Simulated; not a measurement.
**CsB5O8: Field gradients at the nuclei**

The cell is a Materials Project structure (computed, not necessarily an observed phase), taken as it stands.

Space group Pnma (No. 62); a = 8.1335, b = 9.7083, c = 8.4486 Å.

| site | Wyckoff | site symmetry | x | y | z |
| --- | --- | --- | --- | --- | --- |
| Cs | 4c | .m. | 0.5393 | 0.7500 | 0.2100 |
| B5 | 4c | .m. | 0.0873 | 0.2500 | 0.1183 |
| B9 | 8d | 1 | 0.2731 | 0.3627 | 0.3482 |
| B17 | 8d | 1 | 0.2445 | 0.4712 | 0.0848 |
| O25 | 4c | .m. | 0.3466 | 0.7500 | 0.7870 |
| O29 | 8d | 1 | 0.3151 | 0.4642 | 0.2335 |
| O37 | 8d | 1 | 0.1381 | 0.3723 | 0.0321 |
| O45 | 4c | .m. | 0.0969 | 0.7500 | 0.8772 |
| O49 | 8d | 1 | 0.2870 | 0.5842 | 0.9960 |

One atom of each set is listed.

Computed with an electronic-structure code: DFT, PBE, plane waves and PAW, scalar-relativistic, 420 eV cutoff, Γ-centred 3×3×3 k-points, Fermi–Dirac smearing 0.02 eV.

V_zz is the principal component of the electric field gradient with the largest magnitude, η = (V_xx − V_yy)/V_zz and C_Q = eQV_zz/h.

133Cs: I = 7/2, Q = -3.430 mb; B-11: I = 3/2, Q = 40.59 mb; ¹⁷O: I = 5/2, Q = -25.58 mb. Quadrupole moments are those of Pyykkö's year-2017 table.

```csv
site,atoms,first shell,V_zz (10²¹ V/m²),η,C_Q (MHz)
Cs,4,"16 O at 3.17–3.94 Å; also 14 B at 3.60–4.24 Å, 2 Cs at 4.12 Å, 4 O at 4.34–4.45 Å",2.74,0.51,-0.227
B5,4,4 O at 1.45–1.52 Å,-0.59,0.71,-0.579
B9,8,4 O at 1.42–1.55 Å,0.87,0.98,0.856
B17,8,3 O at 1.37–1.38 Å,2.24,0.10,2.20
O25,4,3 B at 1.52–1.55 Å,-10.74,0.34,6.64
O29,8,"2 B at 1.38–1.42 Å, angle 124°; also 1 Cs at 3.33 Å",9.07,0.21,-5.61
O37,8,"2 B at 1.37–1.45 Å, angle 126°; also 1 Cs at 3.30 Å",9.15,0.10,-5.66
O45,4,3 B at 1.50–1.54 Å,-12.51,0.33,7.74
O49,8,"2 B at 1.37–1.44 Å, angle 133°; also 1 Cs at 3.17 Å",9.90,0.23,-6.12
```

At B17, O25 and O45 V_zz stands upright on the plane through its three neighbours (within 2°) in each case. At O29, O37 and O49 V_zz runs parallel to the line that joins its two neighbours (within 2°) in each case.

Without spin–orbit coupling (the program notes it for Cs) the gradients can shift by some per cent, and by up to a factor of two, as the program warns. Where η is near 1 the sign of V_zz means little.

Hardware: 1 thread of Arm Neoverse V1 (aarch64; 8 cores open to the job, memory cap 3.0 GiB, no GPU), a shared host with a load of 1.6 a core. Wall time 2.9 min, CPU time 2.9 min, peak memory 1.6 GiB.
